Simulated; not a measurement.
# SrCa: how the free axis answers a strain

SrCa, R-3m, a = 4.095 Å, c = 19.944 Å. The structure is a Materials Project entry; whether it is the stable form wasn't checked. The program: PBE, PAW, 420 eV, Γ-centred 12×12×2 mesh on 6 atoms, Gaussian smearing 0.10 eV; no spin polarisation. Series: biaxial strain in the a-b plane, c and atoms relaxed; x is the strain in per cent. y is the change of c in per cent of 19.944 Å.

```
x (%) y (%)
 -4.0      ?
 -2.0   1.24
  0.0   0.00
  2.0  -0.97
  4.0  -1.68
```

Task: Fit y = c1 x + c2 x² to the other rows, say what c1 measures, and predict the missing y.

Result: Least squares on the rows shown. y = −0.5530 x + 0.03330 x². With no stress along c, c1 = −2C13/C33 = -0.553. At x = -4.0 the fit asked for gives 2.74 %. The run gave 1.71 %, so the fit is 1.03 % too high, 30 % of the span of the series, against an rms of 0.002 % on the fitted rows. The row lies outside the fitted range. With a term in x³ added, a fit to the same known rows (none to spare) predicts 2.76 %, no real gain.

Wall time of the runs with 6 atoms in the input, where recorded: PBE single point, 23 s; PBE cell relaxation (4 runs), 73 s to 2 min each. They ran on one thread (processor not recorded). Each time covers all that its run computed. The program was a development build.
